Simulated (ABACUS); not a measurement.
# BiClO (P4/nmm) in ABACUS: reference runs

Aim: a first look at BiClO with PBEsol, on the cell as given and on a disturbed one.

All numbers are computed with ABACUS 3.10.1; they aren't measurements. Logs are shortened: lines on timing, memory, paths and dates and some standing lists are left out, and cuts for length are marked.

**1. The structure**

Symmetry: P4/nmm, No. 129, tetragonal system. The conventional cell has a = 3.886 Å, b = 3.886 Å, c = 7.349 Å, α = 90.00°, β = 90.00°, γ = 90.00°. Around Bi (site symmetry 4mm) lie 4 O at 2.31 Å. Cl (site symmetry 4mm) has 5 Bi at 3.06 to 3.50 Å and 4 O at 3.24 Å and 4 Cl at 3.50 Å as nearest neighbours. Around O (site symmetry -4m2) lie 4 Bi at 2.31 Å.

**2. Single point, PBEsol**

INPUT

```
INPUT_PARAMETERS
suffix              BiClO
calculation         scf
basis_type          pw
pseudo_dir          ./
symmetry            1
dft_functional      pbesol
ecutwfc             84
pseudo_rcut         7
nspin               1
nbands              34
ks_solver           dav
smearing_method     fd
smearing_sigma      0.00367493
scf_thr             1e-08
scf_nmax            100
mixing_type         broyden
mixing_beta         0.7
cal_force           1
cal_stress          1
out_chg             1
out_pot             2
out_elf             1
```

STRU

```
ATOMIC_SPECIES
Bi 208.9804 Bi.upf
Cl 35.4500 Cl.upf
O 15.9990 O.upf

LATTICE_CONSTANT
1.8897261246

LATTICE_VECTORS
3.8855100000 0.0000000000 0.0000000000
0.0000000000 3.8855100000 0.0000000000
0.0000000000 0.0000000000 7.3489000000

ATOMIC_POSITIONS
Direct

Bi
0.0
2
0.0000000000 0.5000000000 0.6709600000 1 1 1
0.5000000000 0.0000000000 0.3290400000 1 1 1

Cl
0.0
2
0.5000000000 0.0000000000 0.8528000000 1 1 1
0.0000000000 0.5000000000 0.1472000000 1 1 1

O
0.0
2
0.5000000000 0.5000000000 0.5000000000 1 1 1
0.0000000000 0.0000000000 0.5000000000 1 1 1
```

KPT

```
K_POINTS
0
Gamma
7 7 4 0 0 0
```

Potentials or basis: PseudoDojo NC SR 0.4.1 PBEsol standard, plane waves.

The run is started by

```bash
> OMP_NUM_THREADS=1 mpirun -np 4 abacus > log
```

running log:

```text
ABACUS v3.10.1

               Atomic-orbital Based Ab-initio Computation at UStc

 ------------------------------------------------------------------------------------

 READING GENERAL INFORMATION
                           global_out_dir = OUT.BiClO/
                           global_in_card = INPUT
                               pseudo_dir = ./
                              orbital_dir =
                                    DSIZE = 4
                                    GSIZE = 1

 READING UNITCELL INFORMATION
                                    ntype = 3
                  lattice constant (Bohr) = 1.88973
              lattice constant (Angstrom) = 1

 READING ATOM TYPE 1
                               atom label = Bi
                      L=0, number of zeta = 1
                      L=1, number of zeta = 1
                      L=2, number of zeta = 1
             number of atom for this type = 2

 READING ATOM TYPE 2
                               atom label = Cl
                      L=0, number of zeta = 1
                      L=1, number of zeta = 1
                      L=2, number of zeta = 1
             number of atom for this type = 2

 READING ATOM TYPE 3
                               atom label = O
                      L=0, number of zeta = 1
                      L=1, number of zeta = 1
                      L=2, number of zeta = 1
             number of atom for this type = 2

                        TOTAL ATOM NUMBER = 6
DIRECT COORDINATES
    atom                   x                   y                   z     mag                  vx                  vy                  vz
taud_Bi1            0.0000000000        0.5000000000        0.6709600000  0.0000        0.0000000000        0.0000000000        0.0000000000
taud_Bi2            0.5000000000        0.0000000000        0.3290400000  0.0000        0.0000000000        0.0000000000        0.0000000000
taud_Cl1            0.5000000000        0.0000000000        0.8528000000  0.0000        0.0000000000        0.0000000000        0.0000000000
taud_Cl2            0.0000000000        0.5000000000        0.1472000000  0.0000        0.0000000000        0.0000000000        0.0000000000
taud_O1            0.5000000000        0.5000000000        0.5000000000  0.0000        0.0000000000        0.0000000000        0.0000000000
taud_O2            0.0000000000        0.0000000000        0.5000000000  0.0000        0.0000000000        0.0000000000        0.0000000000

                          Volume (Bohr^3) = 748.712
                             Volume (A^3) = 110.948

 Lattice vectors: (Cartesian coordinate: in unit of a_0)
             +3.88551                  +0                  +0
                   +0            +3.88551                  +0
                   +0                  +0             +7.3489
 Reciprocal vectors: (Cartesian coordinate: in unit of 2 pi/a_0)
            +0.257366                  -0                  +0
                   -0           +0.257366                  -0
                   +0                  -0           +0.136075
 The esolver type has been set to : ksdft_pw

                PAO radial cut off (Bohr) = 7

 Read in pseudopotential file is Bi.upf
                     pseudopotential type = NC
          exchange-correlation functional = PBESOL
                 nonlocal core correction = 1
                        valence electrons = 15
                                     lmax = 2
                           number of zeta = 3
[... 7 lines left out ...]
                PAO radial cut off (Bohr) = 7

 Read in pseudopotential file is Cl.upf
                     pseudopotential type = NC
          exchange-correlation functional = PBESOL
                 nonlocal core correction = 1
                        valence electrons = 7
                                     lmax = 2
                           number of zeta = 2
                     number of projectors = 6
                           L of projector = 0
[... 5 lines left out ...]
                PAO radial cut off (Bohr) = 7

 Read in pseudopotential file is O.upf
                     pseudopotential type = NC
          exchange-correlation functional = PBESOL
                 nonlocal core correction = 1
                        valence electrons = 6
                                     lmax = 2
                           number of zeta = 2
                     number of projectors = 5
                           L of projector = 0
                           L of projector = 0
                           L of projector = 1
                           L of projector = 1
                           L of projector = 2
     initial pseudo atomic orbital number = 34

 SETUP THE ELECTRONS NUMBER
            electron number of element Bi = 15
      total electron number of element Bi = 30
            electron number of element Cl = 7
      total electron number of element Cl = 14
             electron number of element O = 6
       total electron number of element O = 12
            AUTOSET number of electrons:  = 56
                           occupied bands = 28
                                   NBANDS = 34
                                   NLOCAL = 54

%%%%%%%%%%%%%%%%%%%%%%%%%%%%%%%%%%%%%%%%%%%%%%%%%%%%%%%%%%%%%%%%%%%%%%%%%%%%%%%%%%%%%%%%%%%%%%%%%%%%%%%%%%
 Warning: the number of valence electrons in pseudopotential > 5 for Bi: [Xe] 4f14 5d10 6s2 6p3
 Pseudopotentials with additional electrons can yield (more) accurate outcomes, but may be less efficient.
 If you're confident that your chosen pseudopotential is appropriate, you can safely ignore this warning.
%%%%%%%%%%%%%%%%%%%%%%%%%%%%%%%%%%%%%%%%%%%%%%%%%%%%%%%%%%%%%%%%%%%%%%%%%%%%%%%%%%%%%%%%%%%%%%%%%%%%%%%%%%

 SETUP THE PLANE WAVE BASIS
 energy cutoff for charge/potential (unit:Ry) = 336
            fft grid for charge/potential = [ 45, 45, 81 ]
                        fft grid division = [ 1, 1, 1 ]
        big fft grid for charge/potential = [ 45, 45, 81 ]
                                     nbxx = 42525
                                     nrxx = 42525

 SETUP PLANE WAVES FOR CHARGE/POTENTIAL
                    number of plane waves = 77849
                         number of sticks = 1449

 PARALLEL PW FOR CHARGE/POTENTIAL
[... 50 lines left out ...]
                                       S3 = 0
                                       S4 = 2
                                       S6 = 0
                              POINT GROUP = D_2d
               POINT GROUP IN SPACE GROUP = D_4h

 SETUP K-POINTS
                                    nspin = 1
                   Input type of k points = Monkhorst-Pack(Gamma)
                                   nkstot = 196
                       right hand lattice = 1
(for reciprocal lattice: )
                             BRAVAIS TYPE = 5
                     BRAVAIS LATTICE NAME = 05. Tetrogonal P (simple)
                                    ibrav = 5
                       right hand lattice = 1
(for k-lattice: )
                             BRAVAIS TYPE = 5
                     BRAVAIS LATTICE NAME = 05. Tetrogonal P (simple)
                                    ibrav = 5
                       right hand lattice = 1
                        ROTATION MATRICES = 16
                               nkstot_ibz = 30
K-POINTS REDUCTION ACCORDING TO SYMMETRY
     IBZ    DIRECT_X    DIRECT_Y    DIRECT_Z  WEIGHT  ibz2bz
       1  0.00000000  0.00000000  0.00000000  0.0051       0
       2  0.14285714  0.00000000  0.00000000  0.0204       1
       3  0.28571429  0.00000000  0.00000000  0.0204       2
       4  0.42857143  0.00000000  0.00000000  0.0204       3
       5  0.14285714  0.14285714  0.00000000  0.0204       8
       6  0.28571429  0.14285714  0.00000000  0.0408       9
[... 22 lines left out ...]
      29  0.42857143  0.28571429  0.50000000  0.0408     115
      30  0.42857143  0.42857143  0.50000000  0.0204     122

                               nkstot now = 30
[... K-POINTS DIRECT COORDINATES: 30 rows ...]

           k-point number in this process = 30
       minimum distributed K point number = 30
[... stars of the k points ...]

[... K-POINTS CARTESIAN COORDINATES: 30 rows ...]

[... K-POINTS DIRECT COORDINATES: 30 rows ...]

 SETUP PLANE WAVES FOR WAVE FUNCTIONS
     energy cutoff for wavefunc (unit:Ry) = 84
              fft grid for wave functions = [ 45, 45, 81 ]
                    number of plane waves = 11663
                         number of sticks = 405

 PARALLEL PW FOR WAVE FUNCTIONS
     PROC   COLUMNS(POT)             PW
        1            101           2915
        2            102           2918
        3            101           2913
        4            101           2917
 --------------- sum -------------------
        4            405          11663

 SETUP NONLOCAL PSEUDOPOTENTIALS IN PLANE WAVE BASIS
 Bi non-local projectors:
 projector 1 L=0
 projector 2 L=0
 projector 3 L=1
 projector 4 L=1
 projector 5 L=2
 projector 6 L=2
 Cl non-local projectors:
 projector 1 L=0
 projector 2 L=0
 projector 3 L=1
 projector 4 L=1
 projector 5 L=2
 projector 6 L=2
 O non-local projectors:
 projector 1 L=0
 projector 2 L=0
 projector 3 L=1
 projector 4 L=1
 projector 5 L=2
      TOTAL NUMBER OF NONLOCAL PROJECTORS = 98

 Init Non-Local PseudoPotential table :
 Init Non-Local-Pseudopotential done.

                                     npwx = 2433

 Make real space PAO into reciprocal space.
       max mesh points in Pseudopotential = 701
     dq(describe PAO in reciprocal space) = 0.01
                                    max q = 1104

 number of pseudo atomic orbitals for Bi is 3
WARNING: norm of atomic wavefunction # 2 of atomic type Bi is 0.999965, renormalized
WARNING: norm of atomic wavefunction # 3 of atomic type Bi is 0.996075, renormalized

 number of pseudo atomic orbitals for Cl is 2
WARNING: norm of atomic wavefunction # 2 of atomic type Cl is 0.999908, renormalized

 number of pseudo atomic orbitals for O is 2
WARNING: norm of atomic wavefunction # 2 of atomic type O is 0.999978, renormalized

 -------------------------------------------
 SELF-CONSISTENT
 -------------------------------------------
                                 init_chg = atomic

 PW ALGORITHM --------------- ION=   1  ELEC=   1--------------------------------

 Density error is 1.21551492275
                          Error Threshold = 0.01
----------------------------------------------------------
     Energy           Rydberg                 eV
----------------------------------------------------------
 E_KohnSham     -458.7762602819      -6241.9712469648
 E_Harris       -454.7472248258      -6187.1534073175
 E_Fermi        0.6529256303         8.8835089429
----------------------------------------------------------
[... 99 lines left out ...]
 Density error is 1.48365934166e-09
                          Error Threshold = 1.47674093364e-10
----------------------------------------------------------
     Energy           Rydberg                 eV
----------------------------------------------------------
 E_KohnSham     -459.3285756265      -6249.4858827442
 E_KS(sigma->0) -459.3285756265      -6249.4858827442
 E_Harris       -459.3285480499      -6249.4855075454
 E_band         -14.2411682197       -193.7610339638
 E_one_elec     -166.0442889814      -2259.1484505058
 E_Hartree      118.1104164002       1606.9746561953
 E_xc           -120.2744173286      -1636.4173992987
 E_Ewald        -291.1202857167      -3960.8946891349
 E_entropy(-TS) -0.0000000000        -0.0000000000
 E_descf        0.0000000000         0.0000000000
 E_exx          0.0000000000         0.0000000000
 E_Fermi        0.6815406030         9.2728356198
----------------------------------------------------------

 charge density convergence is achieved
 final etot is -6249.4858827 eV
 EFERMI = 9.2728356198 eV
The vacuum level is 13.742327039 eV

 STATE ENERGY(eV) AND OCCUPATIONS    NSPIN == 1
 1/30 kpoint (Cartesian) = 0.0000 0.0000 0.0000 (2425 pws)
       1       -13.8980      0.0102041
       2       -13.6949      0.0102041
       3       -13.6949      0.0102041
       4       -13.6841      0.0102041
       5       -13.6837      0.0102041
       6       -13.6483      0.0102041
[... 206 lines left out ...]
      33        13.6678    5.46875e-40
      34        13.8669    1.01965e-41

[... levels at 24 further k points ...]

------------------------------------------------------------------------------------------
 TOTAL-FORCE (eV/Angstrom)
------------------------------------------------------------------------------------------
                       Bi1         0.0000000000         0.0000000000         0.1936893851
                       Bi2         0.0000000000         0.0000000000        -0.1936893851
                       Cl1         0.0000000000         0.0000000000        -0.0708120992
                       Cl2         0.0000000000         0.0000000000         0.0708120992
                        O1         0.0000000000         0.0000000000         0.0000000000
                        O2         0.0000000000         0.0000000000         0.0000000000
------------------------------------------------------------------------------------------

----------------------------------------------------------------
 TOTAL-STRESS (KBAR)
----------------------------------------------------------------
         2.2539571618         0.0000000000         0.0000000000
         0.0000000000         2.2539571618         0.0000000000
        -0.0000000000        -0.0000000000         3.3035578018
----------------------------------------------------------------
 TOTAL-PRESSURE: 2.603824 KBAR

 --------------------------------------------
 !FINAL_ETOT_IS -6249.4858827442139955 eV
 --------------------------------------------
```

Run time: 79 s. Hardware: 4 MPI ranks of Intel Xeon Platinum 8259CL at 2.50GHz (Skylake/Cascade Lake), shared host; peak memory 0.48 GiB.

Results:

```
Free energy            : -6249.4859 eV
Pressure               : 0.3 GPa
Largest force          : 0.194 eV/Å
Band gap on the k mesh : 2.51 eV, indirect (least direct gap 2.90 eV)
```

Forces in eV/Å, atoms in the order of the input:
```
Bi   0.000  0.000  0.194
Bi   0.000  0.000 -0.194
Cl   0.000  0.000 -0.071
Cl   0.000  0.000  0.071
O    0.000  0.000  0.000
O    0.000  0.000  0.000
```

Caveat: spin-orbit coupling is left out, which as a rule narrows the gap of such compounds by several tenths of an eV; an odd mesh through Γ misses points on the zone boundary, where band edges often lie.

[end of part 1 of 2]
